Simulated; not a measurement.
Where the states of NaInSe₂ lie

```
Na In Se
1.0
     1.99843    1.15379    6.95269
    -1.99843    1.15379    6.95269
     0.00000   -2.30759    6.95269
Na In Se
1 1 2
Direct
  0.50000 0.50000 0.50000
  0.00000 0.00000 0.00000
  0.74074 0.74074 0.74074
  0.25926 0.25926 0.25926
```

The conventional cell has a = 3.997 Å, b = 3.997 Å, c = 20.858 Å, α = 90.00°, β = 90.00°, γ = 120.00°. Na (atom 1) is surrounded by 6 Se at 3.01 Å. Around In (atom 2) lie 6 Se at 2.78 Å. Se (atom 3) is surrounded by 3 In at 2.78 Å and 3 Na at 3.01 Å.

Structure from Materials Project entry mp-22473 (possibly hypothetical), not relaxed further.

No spin–orbit coupling, which matters for the heavy atoms here.

Method: DFT, r2SCAN, all-electron LAPW, scalar-relativistic.

Numerical set-up: a Γ-centred 7×7×7 k mesh, Fermi–Dirac smearing of 0.03 eV, basis error target 0.5 meV/atom, no spin polarisation.

States per eV and cell, averaged over 0.4 eV, from -5.4 to 3.2 eV, with energies (bin centres) from the valence-band top; empty bins are left out. The partial columns, the largest 4 alone, are projections on Löwdin-orthogonalised atomic shells (those that the program's projection atoms carry: the occupied ones and, for some elements, an empty d or f shell; other empty shells have no column), summed over atoms of an element. Weights on diffuse s and p shells depend on that basis and aren't pure angular character.

| E (eV) | total | Se 4p | In 5s | In 5p | Na 3s |
| --- | --- | --- | --- | --- | --- |
| -5.3 | 1.92 | 0.99 | 0.84 | 0.00 | 0.01 |
| -4.9 | 1.55 | 0.79 | 0.62 | 0.01 | 0.01 |
| -4.5 | 1.40 | 0.75 | 0.45 | 0.01 | 0.03 |
| -4.1 | 0.13 | 0.07 | 0.03 | 0.00 | 0.00 |
| -3.7 | 1.04 | 0.71 | 0.00 | 0.28 | 0.01 |
| -3.3 | 2.04 | 1.44 | 0.00 | 0.50 | 0.04 |
| -2.9 | 1.36 | 0.99 | 0.02 | 0.26 | 0.04 |
| -2.5 | 2.29 | 1.73 | 0.03 | 0.40 | 0.08 |
| -2.1 | 3.11 | 2.43 | 0.03 | 0.46 | 0.10 |
| -1.7 | 2.67 | 2.15 | 0.02 | 0.37 | 0.08 |
| -1.3 | 1.86 | 1.59 | 0.01 | 0.16 | 0.06 |
| -0.9 | 4.78 | 4.37 | 0.02 | 0.20 | 0.08 |
| -0.5 | 4.36 | 4.19 | 0.00 | 0.06 | 0.02 |
| -0.1 | 1.49 | 1.46 | 0.00 | 0.00 | 0.00 |
| 1.5 | 0.02 | 0.01 | 0.01 | 0.00 | 0.00 |
| 1.9 | 0.37 | 0.12 | 0.17 | 0.00 | 0.05 |
| 2.3 | 1.09 | 0.42 | 0.48 | 0.02 | 0.08 |
| 2.7 | 2.45 | 1.02 | 1.08 | 0.05 | 0.08 |
| 3.1 | 1.07 | 0.44 | 0.48 | 0.02 | 0.03 |

Q: Which of the resolved shells contributes most in the top eV of the valence band?

A: Se 4p, with 94 % of all states there; In 5p follows with 3 %.

The run behind this (4 atoms in its input) took 1.7 min (wall time) on one thread (processor not recorded). The command was `dft run input.yaml --threads 1 --pin off --max-ram 4096MiB --backend cpu --events-out ev --progress --plain --runs-dir out`. The program was a development build.
